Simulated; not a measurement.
Crystal: CuWO4.

```xyz
12
Lattice="4.6964 0.0000 0.0000 0.2075 4.8692 0.0000 0.7315 0.1348 5.7810" Properties=species:S:1:pos:R:3 pbc="T T T"
W     5.2777    1.4113    4.7722
W     0.3577    3.5926    1.0088
Cu    2.6622    1.1956    1.9534
Cu    2.9732    3.8083    3.8276
O     1.0932    0.2623    0.5573
O     4.5422    4.7417    5.2237
O     1.7404    0.5483    3.5501
O     3.8950    4.4557    2.2309
O     3.8228    2.1220    0.7116
O     1.8127    2.8819    5.0694
O     4.0892    2.1178    3.7253
O     1.5463    2.8862    2.0557
```

* Program: an electronic-structure code
* Task: single point
* Functional: PBE
* Potentials or basis: all-electron LAPW, scalar-relativistic
* Cutoff: 633 eV (chosen from the basis error)
* Basis error allowed: 0.001 eV/atom
* k mesh: 6 × 6 × 5
* Occupations: fermi-dirac, width 0.05 eV
* Spin: no spin polarisation

On this cell: pressure 7.3 GPa; largest force 3.056 eV/Å; band gap on the k mesh none (metal or under the smearing width).

The same run follows on a disturbed copy (atoms moved at random, drawn with an rms of 0.05 Å):

```xyz
12
Lattice="4.6964 0.0000 0.0000 0.2075 4.8692 0.0000 0.7315 0.1348 5.7810" Properties=species:S:1:pos:R:3 pbc="T T T"
W     5.2637    1.3671    4.7731
W     0.3303    3.6002    1.0407
Cu    2.6796    1.1504    1.9453
Cu    2.9616    3.8677    3.8044
O     1.0625    0.2248    0.5256
O     4.5593    4.7457    5.2251
O     1.7595    0.5532    3.5034
O     3.8663    4.4474    2.2430
O     3.7795    2.1393    0.6788
O     1.7883    2.8734    5.1281
O     4.0695    2.1264    3.6751
O     1.6100    2.8697    2.0566
```

What does the disturbed cell give?

The energy (extrapolated to zero smearing) moves by +9.8 meV/atom; pressure 6.0 GPa; largest force 2.193 eV/Å; band gap on the k mesh none (metal or under the smearing width).

Forces on the atoms (eV/Å):
```
W    0.503 -0.018 -1.153
W    1.021  0.593  0.065
Cu  -0.676  1.750 -0.412
Cu   0.190 -1.966  0.954
O    0.087  0.434  0.020
O   -0.675 -0.760  0.264
O   -1.395  0.740  1.170
O    1.015 -0.387 -0.682
O    0.219 -0.680 -0.346
O    0.069  0.248 -0.230
O    0.186  0.478  0.409
O   -0.545 -0.433 -0.060
```

Stress tensor (GPa, compression positive):
```
 4.83  2.35 -0.63
 2.35  7.75 -0.39
-0.63 -0.39  5.37
```

Caveats: the run has no spin polarisation; semilocal functionals often make such compounds metallic where correlation or magnetic order opens a gap, which also shifts bond lengths; forces of over 1 eV/Å show positions far from the minimum, so gaps and moduli don't describe the material at rest (some runs).

Time and hardware: of two timed runs behind this (PBE single point; inputs of 12 atoms), the shorter took 2.4 min of wall time and the longer 4 min, on 8 threads of Intel Xeon 6975P-C (Granite Rapids). Launch command: `dft run input.yaml --threads 8 --pin off --max-ram 24576MiB --backend cpu --events-out ev --progress --plain --runs-dir out`. The hosts were shared, and the program was a development build.
